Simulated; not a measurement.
A run of the program is set up as follows.

Contents of input.yaml:

```yaml
crystal:
  lattice:
    - [3.8288137933, 0.0, 0.0]
    - [0.0, 3.8288137933, 0.0]
    - [0.0, 0.0, 3.8288137933]
  atoms:
    - { symbol: Sr, position: [0.016224, -0.006426, -0.00688] }
    - { symbol: Fe, position: [0.503372, 0.494862, 0.500265], spin: 3.0 }
    - { symbol: O, position: [0.509946, 0.505211, -0.015127] }
    - { symbol: O, position: [0.516669, 0.000168, 0.490863] }
    - { symbol: O, position: [0.020658, 0.505889, 0.505263] }
hamiltonian:
  xc: pbesol
  pseudopotentials: { kind: paw }
magnetization:
  spin_polarized: true
kpoints:
  mp_grid: { grid: [7, 7, 7] }
scf:
  occupations: { method: fermi_dirac, width: 0.05 }
output:
  forces: true
  stress: true
  eigenvalues: true
```

Potentials or basis: built-in PAW.

The run is started by

```bash
$ dft run input.yaml --threads 2 --pin off --max-ram 5632MiB --backend cpu --events-out ev --progress --plain --runs-dir out
```

(1) Predict the largest force.

(2) Estimate the absolute moment.

(3) Estimate the net moment.

Answers

(1) 0.601 eV/Å.

(2) 3.38 μB per cell.

(3) 3.30 μB per cell.

Caveat: a cell with one magnetic atom can't hold antiferromagnetic order, which such compounds often take; semilocal functionals often make such compounds metallic where correlation or magnetic order opens a gap, which also shifts bond lengths; the PAW data sets come from PBE, with cores solved anew for the run's functional, which leaves a small shift of forces and pressure.
